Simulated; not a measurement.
Pressure against volume: BaSn2

```
CELL_PARAMETERS angstrom
4.65200 0.00000 0.00000
-2.32600 4.02875 0.00000
0.00000 0.00000 5.54600
ATOMIC_POSITIONS crystal
Ba 0.00000 0.00000 0.50000
Sn 0.66667 0.33333 0.89694
Sn 0.33333 0.66667 0.10306
```

Structure: COD 8102994, as refined from experiment and not relaxed.

No spin–orbit coupling, which matters for the heavy atoms here.

All numbers are computed: DFT, LDA, all-electron LAPW, scalar-relativistic; DFT, LDA, PAW with the program's default frozen-core files, scalar-relativistic.

For LAPW: a Γ-centred 8×8×6 k mesh, Fermi–Dirac smearing of 0.08 eV, basis error target 0.5 meV/atom, no spin polarisation. PAW takes a cutoff of 420 eV at this cell (files made with PBE, cores remade for this functional). The runs share mesh, smearing and spin set-up. Plane-wave (PAW) pressures include the program's estimate of the Pulay term.

The cell above is scaled evenly, with fractional coordinates and shape held.

```
V/V(cell)  V (Å³/atom)  P, LAPW (GPa)  P, PAW (GPa)
   0.9400       32.568           1.13          1.12
   0.9600       33.261           0.17          0.16
   0.9800       33.954          -0.69         -0.69
   0.9900       34.301          -1.08         -1.08
   1.0000       34.647          -1.45         -1.45
   1.0100       34.994              ?             ?
   1.0200       35.340          -2.12         -2.13
   1.0400       36.033          -2.72         -2.73
   1.0600       36.726          -3.26         -3.26
```

Task: Fill in the row V/V(cell) = 1.0100.

Result: P, LAPW (GPa) = -1.79, P, PAW (GPa) = -1.80.

Task: What do Birch–Murnaghan fits to the pressures give?

Result: LAPW: V0 = 33.39 Å³/atom, B0 = 43 GPa, B0′ = 4.6; PAW: V0 = 33.39 Å³/atom, B0 = 43 GPa, B0′ = 4.6.

PAW's V0 lies -0.01 % from the all-electron value and its B0 0.0 %. With shape and internal coordinates held, B0 is an upper bound to the relaxed modulus.

Run times: 18 timed runs behind this (inputs of 3 atoms) took 9.4 s to 1.9 min of wall time each (median 48 s), on one thread of Arm Neoverse V1 or Arm Neoverse V2. Launch command: `dft run input.yaml --threads 1 --pin off --max-ram 4096MiB --backend cpu --events-out ev --progress --plain --runs-dir out`. The hosts were shared with other jobs. The program was a development build.
